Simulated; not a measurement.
# FeO2 (R-3m): further runs

One crystal, FeO2, is run at these levels: PBE; tasks: single point.

Program: an electronic-structure code. These are calculated values, not measurements. Logs are shortened: lines on timing, memory, paths and dates and some standing lists are left out, and cuts for length are marked.

## Step 1: The crystal as given

It takes space group R-3m (No. 166, trigonal). The conventional cell has a = 2.992 Å, b = 2.992 Å, c = 14.763 Å, α = 90.00°, β = 90.00°, γ = 120.00°. Around Fe (site symmetry -3m) lie 6 O at 1.98 Å. O (site symmetry 3m) has 3 Fe at 1.98 Å as nearest neighbours.

The cell comes from a database or a generator and needn't be the stable form of this composition.

## Step 2: Single point, PBE

Input file input.yaml:

```yaml
crystal:
  lattice:
    - [1.4958539147, 0.8636316603, 4.9211385085]
    - [-1.4958539147, 0.8636316603, 4.9211385085]
    - [0.0, -1.7272633207, 4.9211385085]
  atoms:
    - { symbol: Fe, position: [0.5, 0.5, 0.5] }
    - { symbol: O, position: [0.232084, 0.232084, 0.232084] }
    - { symbol: O, position: [0.767916, 0.767916, 0.767916] }
hamiltonian:
  xc: pbe
  pseudopotentials: { kind: paw }
kpoints:
  mp_grid: { grid: [10, 10, 10] }
scf:
  occupations: { method: fermi_dirac, width: 0.05 }
output:
  forces: true
  stress: true
  eigenvalues: true
```

Potentials or basis: built-in PAW.

Run with:

```
dft run input.yaml --threads 2 --pin off --max-ram 5632MiB --backend cpu --events-out ev --progress --plain --runs-dir out
```

What it wrote:

```text
Warning: RAYON_NUM_THREADS=2 ignored (pool sized by the plan → 2); use --threads N
basis.fft_grid_basis auto: the FFT boxes are laid along the combinations [[1, 0, -1], [0, 1, -1], [0, 0, 1]] of the cell's own vectors, 2.992, 2.992 and 5.215 Å long. The dense box has 20×20×36 points. Along the cell's own vectors, as sized, it would have 36×36×36, 3.24 times as many. Of the 12 symmetry operations that the crystal satisfies within crystal.symmetry.tolerance (time reversal apart; of a slab, those that keep its plane) the dense box along the cell's own vectors carries 12, and the one as laid loses 8 of those. basis.fft_grid_basis: typed keeps the cell's own vectors: state it where this run's energies or levels are differenced outside the engine with another run's, or held beside a run that keeps those vectors.
Engine: dft, x86_64-unknown-linux-gnu
Pseudopotentials: kind: paw
Pseudopotential: Fe, paw, valence charge 16, recommended cutoff 420 eV (normal), Fe.paw
Pseudopotential: O, paw, valence charge 6, recommended cutoff 420 eV (normal), O.paw
Functional definition: PBE
  parameter kappa = 0.804
  parameter beta = 0.06672455060314922
  exchange = pbe_x(kappa = kappa, mu = beta*pi^2/3)
  correlation = pbe_c(beta = beta)
Crystal: 3 atoms, lattice volume = 38.145 Å³
Basis set: ecut = 420 eV, 707 PW (Γ), FFT grids on a1−a3, a2−a3, a3, exchange–correlation on 40×40×72 points (8 copies of the dense FFT grid, shifted against one another)
Bands: 18, of which v1, the nominal top of the filled ones, is band 14 counted from 1 (13 counted from 0)
Symmetry: 12 space group operations
Space group: R-3m (ITA 166), of the structure as read, at distance tolerance 3.4e-5 Å
k-points: 116 of 1000
Non-local potential: Fe, projectors of the file, l = 0: 3, l = 1: 2, l = 2: 3, l = 3: 1
Non-local potential: O, projectors of the file, l = 0: 2, l = 1: 2, l = 2: 1
PAW form: soft (Blöchl's): semilocal exchange-correlation on the pseudo side does not see the compensation charge
PAW one-centre angular grid: Fe, 590 points (default); XC on 64 Gauss nodes
PAW one-centre angular grid: O, 110 points (default); XC on 64 Gauss nodes
Initial density: superposition of atomic densities (neutral atoms: chi_scale 0, normalization atom), corrected by the library's trained network
Initial wavefunctions: pseudopotential atomic-orbital guess
Functional: x = pbe(κ = 0.804, μ = 0.2195149727645171), c = pbe(β = 0.06672455060314922)
SCF iter   1: F=—  HF=-5612.970435 eV  |F-HF|=—  |Δ(HF+E_count)|=         —  Δρ=8.67e-3  dr2=1.73e-2  ethr=1.77e-3  ⟨swp⟩=6.0  Hψ=9524  notcnv=0
preconditioner: auto → LDOS  [metal: Δε(μ)=0.013 eV  Ē_g=9.314 eV  σ=0.050 eV  W_gap=0.07  n_scr=16 (ndim 8)  ℏωp=26.9 eV  f_vac=0.238  D(μ)=5.06/eV (n_scr^D=72)  β→1.0]
SCF iter   2: F=—  HF=-5612.970436 eV  |F-HF|=—  |Δ(HF+E_count)|=   1.79e-6  Δρ=5.62e-3  dr2=3.64e-3  ethr=6.17e-5  ⟨swp⟩=2.4  Hψ=3920  notcnv=0
SCF iter   3: F=—  HF=-5612.969673 eV  |F-HF|=—  |Δ(HF+E_count)|=   7.63e-4  Δρ=3.24e-3  dr2=2.12e-3  ethr=1.30e-5  ⟨swp⟩=2.6  Hψ=3783  notcnv=0
SCF iter   4: F=—  HF=-5612.969421 eV  |F-HF|=—  |Δ(HF+E_count)|=   2.52e-4  Δρ=1.48e-3  dr2=5.18e-4  ethr=7.59e-6  ⟨swp⟩=1.0  Hψ=2088  notcnv=0
SCF iter   5: F=—  HF=-5612.969359 eV  |F-HF|=—  |Δ(HF+E_count)|=   6.17e-5  Δρ=4.49e-4  dr2=6.00e-5  ethr=1.85e-6  ⟨swp⟩=1.0  Hψ=2088  notcnv=0
SCF iter   6: F=—  HF=-5612.969322 eV  |F-HF|=—  |Δ(HF+E_count)|=   3.75e-5  Δρ=5.05e-5  dr2=4.77e-7  ethr=2.14e-7  ⟨swp⟩=1.0  Hψ=2089  notcnv=0
SCF iter   7: F=-5612.969322 eV  HF=-5612.969322 eV  |F-HF|=2.00e-10  |Δ(HF+E_count)|=   4.93e-8  Δρ=5.89e-6  dr2=8.17e-9  ethr=3.57e-10  ⟨swp⟩=6.3  Hψ=10260  notcnv=0
SCF 1 converged in 7 iterations: F = -5612.969322 eV  dr2 = 8.17e-9
SCF converged after 7 iterations
Free energy (F): -5612.969322 eV
Harris-Foulkes:  -5612.969322 eV  (|F-HF|=2.00e-10)
Internal energy: -5612.928937 eV  (E = F + TS)
E sigma→0 (E₀):  -5612.949129 eV
Entropy (-TS):   -0.040385 eV (-13.462 meV/atom)
Fermi energy:    5.352430 eV
--- Per-component energies (eV) ---
  E_band       = -458.439764
  E_kinetic    = 685.476688
  E_local      = -4510.527122  (includes V_loc(G=0)·N_el)
  E_nonlocal   = 310.933129
  E_hartree    = 1874.524547
  E_xc         = -261.110901
  E_vxc        = -334.244481  (∫ρ·V_xc dr)
  E_paw        = -1675.341843  (= ΣΔE_a)
  E_vpaw       = -359.130349  (= ΣTr[D̂ρ^β])
  E_aug_tail   = 0.005578  (compensation charges beyond the density's cutoff)
  E_ewald      = -2036.889013
  E_smearing   = -0.040385  (= −TS)
  E_closure    = -0.000000  (closes the sum)
  Σ components = -5612.969322   (vs F -5612.969322, Δ=0.00e0)
--- Forces (eV/Å), atoms counted from 1 ---
  atom   1  Fe     0.00000000    -0.00000000     0.00000000
  atom   2  O      0.00000000     0.00000000    -1.74585630
  atom   3  O      0.00000000    -0.00000000     1.74585630
  max |Σ_I F_I| component: 0.00e0 eV/Å
--- Stress (GPa, compression-positive) ---
      -27.383971       0.000000       0.000000
        0.000000     -27.383971      -0.000000
        0.000000      -0.000000     -13.876102
  P = ⅓ Tr σ = -22.8813 GPa (-228.813 kbar)
--- Band table (eV; the first three rows and the last of 116) ---
  k-point 0: bands = ["-82.0497", "-48.0853", "-48.0853", "-47.9994", "-13.3853", "-11.5732", "0.4120", "0.6996", "0.6996", "4.0519", "4.0519", "4.3179", "4.4889", "4.4889", "5.8400", "7.9964", "7.9964", "11.7340"]
  k-point 1: bands = ["-82.0492", "-48.0911", "-48.0867", "-47.9985", "-13.2878", "-11.5908", "0.5309", "0.6595", "0.7713", "3.3839", "3.6501", "4.3284", "4.8270", "4.8399", "5.8433", "7.7572", "7.9320", "12.1591"]
  k-point 2: bands = ["-82.0479", "-48.1061", "-48.0902", "-47.9963", "-13.0200", "-11.6411", "0.5531", "0.8823", "0.9620", "2.3620", "3.1578", "4.3279", "5.0654", "5.1567", "5.7775", "7.2832", "7.8120", "13.2401"]
  k-point 115: bands = ["-82.0497", "-48.0853", "-48.0853", "-47.9994", "-13.3228", "-11.6701", "0.7091", "0.7091", "0.9069", "3.4651", "4.0243", "4.0243", "4.4905", "4.4905", "5.9030", "8.0088", "8.0088", "13.6646"]
```

Wall time 1.1 s (2 threads of Intel Xeon 6975P-C (Granite Rapids), shared host); peak memory 0.42 GiB.

What came out:

- Free energy: -5612.9693 eV
- Pressure: -22.9 GPa
- Largest force: 1.746 eV/Å
- Band gap on the k mesh: none (metal or under the smearing width)

Forces in eV/Å, atoms in the order of the input:
```
Fe   0.000  0.000  0.000
O    0.000  0.000 -1.746
O    0.000  0.000  1.746
```

Caveat: the pressure holds a Pulay correction of +0.7 GPa for the finite cutoff; the run has no spin polarisation; semilocal functionals often make such compounds metallic where correlation or magnetic order opens a gap, which also shifts bond lengths; forces of over 1 eV/Å show positions far from the minimum, so gaps and moduli don't describe the material at rest. Spin polarisation is off, so any magnetic state and its effect on volume and gap are missing.

## Step 3: Single point, PBE, collinear spin, ferromagnetic start

input.yaml, as its differences from that of step 2:

```diff
@@ -6,3 +6,3 @@
   atoms:
-    - { symbol: Fe, position: [0.5, 0.5, 0.5] }
+    - { symbol: Fe, position: [0.5, 0.5, 0.5], spin: 3.0 }
     - { symbol: O, position: [0.232084, 0.232084, 0.232084] }
@@ -12,2 +12,4 @@
   pseudopotentials: { kind: paw }
+magnetization:
+  spin_polarized: true
 kpoints:
@@ -20 +22,5 @@
   eigenvalues: true
+  write_density: true
+  write_potential: true
+  elf: true
+  volumetric_format: npy
```

Potentials or basis: built-in PAW.

Run with:

```
dft run input.yaml --threads 2 --pin off --max-ram 5632MiB --backend cpu --events-out ev --progress --plain --runs-dir out
```

Run time: 5.5 s. Hardware: 2 threads of Intel Xeon 6975P-C (Granite Rapids), shared host; peak memory 0.49 GiB.

It converged, with:

```
Free energy            : -5613.4505 eV
Pressure               : -19.3 GPa
Largest force          : 1.290 eV/Å
Band gap on the k mesh : none (metal or under the smearing width)
Net moment             : 2.00 μB per cell
Absolute moment        : 2.05 μB per cell
Site moments           : Fe +1.75; O +0.04 μB
```

Forces in eV/Å, atoms in the order of the input:
```
Fe   0.000  0.000  0.000
O    0.000  0.000 -1.290
O    0.000  0.000  1.290
```

Stress tensor (GPa, compression positive):
```
-23.91   0.00   0.00
  0.00 -23.91   0.00
  0.00   0.00 -10.10
```

Levels at points of the mesh, in eV from the Fermi level:
Spin up:
```
              k point  band 11  band 12  band 13  band 14  band 15  band 16  band 17  band 18  band 19  band 20
   (0.00, 0.00, 0.00)    -2.66    -1.74    -1.74    -1.49    -0.92     1.59     1.59     5.80     9.33    12.59
  (0.00, 0.00, -0.50)    -3.11    -2.42    -2.35    -2.13    -1.64     0.77     1.49    11.05    11.34    12.22
 (0.00, -0.50, -0.50)    -3.16    -2.42    -2.16    -2.15    -1.71     0.93     1.54    10.18    11.13    12.50
(-0.50, -0.50, -0.50)    -2.66    -2.34    -1.77    -1.77    -0.79     1.61     1.61     7.61     7.95    12.43
```
Spin down:
| k point | band 9 | band 10 | band 11 | band 12 | band 13 | band 14 | band 15 | band 16 | band 17 | band 18 |
| --- | --- | --- | --- | --- | --- | --- | --- | --- | --- | --- |
| (0.00, 0.00, 0.00) | -4.97 | -1.71 | -1.71 | -1.34 | -0.48 | -0.48 | 0.83 | 2.47 | 2.47 | 6.03 |
| (0.00, 0.00, -0.50) | -4.26 | -3.37 | -3.06 | -2.20 | -0.17 | -0.06 | 0.27 | 1.78 | 2.36 | 11.17 |
| (0.00, -0.50, -0.50) | -4.23 | -3.11 | -3.06 | -2.03 | -0.24 | -0.05 | 0.26 | 1.88 | 2.39 | 10.37 |
| (-0.50, -0.50, -0.50) | -4.61 | -2.21 | -1.74 | -1.74 | -0.47 | -0.47 | 0.87 | 2.48 | 2.48 | 7.98 |

Caveat: the pressure holds a Pulay correction of +0.7 GPa for the finite cutoff; a cell with one magnetic atom can't hold antiferromagnetic order, which such compounds often take; semilocal functionals often make such compounds metallic where correlation or magnetic order opens a gap, which also shifts bond lengths; forces of over 1 eV/Å show positions far from the minimum, so gaps and moduli don't describe the material at rest.

## Step 4: Single point, PBE, collinear spin, program default start

input.yaml, as its differences from that of step 3:

```diff
@@ -6,3 +6,3 @@
   atoms:
-    - { symbol: Fe, position: [0.5, 0.5, 0.5], spin: 3.0 }
+    - { symbol: Fe, position: [0.5, 0.5, 0.5] }
     - { symbol: O, position: [0.232084, 0.232084, 0.232084] }
```

Run with:

```
dft run input.yaml --threads 2 --pin off --max-ram 5632MiB --backend cpu --events-out ev --progress --plain --runs-dir out
```

Run time: 7.7 s. Hardware: 2 threads of Intel Xeon 6975P-C (Granite Rapids), shared host; peak memory 0.49 GiB.

The run converged. Its results:

```yaml
Free_energy: -5613.4505 eV
Pressure: -19.3 GPa
Largest_force: 1.290 eV/Å
Band_gap_on_the_k_mesh: none (metal or under the smearing width)
Net_moment: 2.00 μB per cell
Absolute_moment: 2.05 μB per cell
Site_moments: Fe +1.75; O +0.04 μB
```

Forces in eV/Å, atoms in the order of the input:
```
Fe   0.000  0.000  0.000
O    0.000  0.000 -1.290
O    0.000  0.000  1.290
```

Stress tensor (GPa, compression positive):
```
-23.91   0.00   0.00
  0.00 -23.91   0.00
  0.00   0.00 -10.10
```

Levels at points of the mesh, in eV from the Fermi level:
Spin up:
```csv
k point,band 12,band 13,band 14,band 15,band 16,band 17,band 18,band 19
"(0.00, 0.00, 0.00)",-1.74,-1.74,-1.49,-0.92,1.59,1.59,5.80,9.33
"(0.00, 0.00, -0.50)",-2.42,-2.35,-2.13,-1.64,0.77,1.49,11.05,11.34
"(0.00, -0.50, -0.50)",-2.42,-2.16,-2.15,-1.71,0.93,1.54,10.18,11.13
"(-0.50, -0.50, -0.50)",-2.34,-1.77,-1.77,-0.79,1.61,1.61,7.61,7.95
```
Spin down:
```
              k point  band 10  band 11  band 12  band 13  band 14  band 15  band 16  band 17
   (0.00, 0.00, 0.00)    -1.71    -1.71    -1.34    -0.48    -0.48     0.83     2.47     2.47
  (0.00, 0.00, -0.50)    -3.37    -3.06    -2.20    -0.17    -0.06     0.27     1.78     2.36
 (0.00, -0.50, -0.50)    -3.11    -3.06    -2.03    -0.24    -0.05     0.26     1.88     2.39
(-0.50, -0.50, -0.50)    -2.21    -1.74    -1.74    -0.47    -0.47     0.87     2.48     2.48
```

Caveat: the pressure holds a Pulay correction of +0.7 GPa for the finite cutoff; a cell with one magnetic atom can't hold antiferromagnetic order, which such compounds often take; semilocal functionals often make such compounds metallic where correlation or magnetic order opens a gap, which also shifts bond lengths; forces of over 1 eV/Å show positions far from the minimum, so gaps and moduli don't describe the material at rest. With open d or f shells a metallic result of PBE can be an artefact of self-interaction; +U or a hybrid may open a gap.

## Step 5: Summary

```tsv
spin	gap on the mesh (eV)	pressure (GPa)	moment (μB)	largest force (eV/Å)
off	none	-22.9	-	1.75
collinear, ferromagnetic start	none	-19.3	2.00	1.29
collinear, program default start	none	-19.3	2.00	1.29
```

Alike in all rows: task single point; level PBE; potentials or basis built-in PAW; cell as given; k mesh 10 × 10 × 10; cutoff (eV) 420; smearing fermi-dirac 0.05 eV.

Every run on the cell as given and a fine mesh finds a metal.

Caveats: semilocal functionals often make such compounds metallic where correlation or magnetic order opens a gap, which also shifts bond lengths; forces of over 1 eV/Å show positions far from the minimum, so gaps and moduli don't describe the material at rest; a cell with one magnetic atom can't hold antiferromagnetic order, which such compounds often take (some runs).

Absolute energies hang on the potentials; compare differences alone.
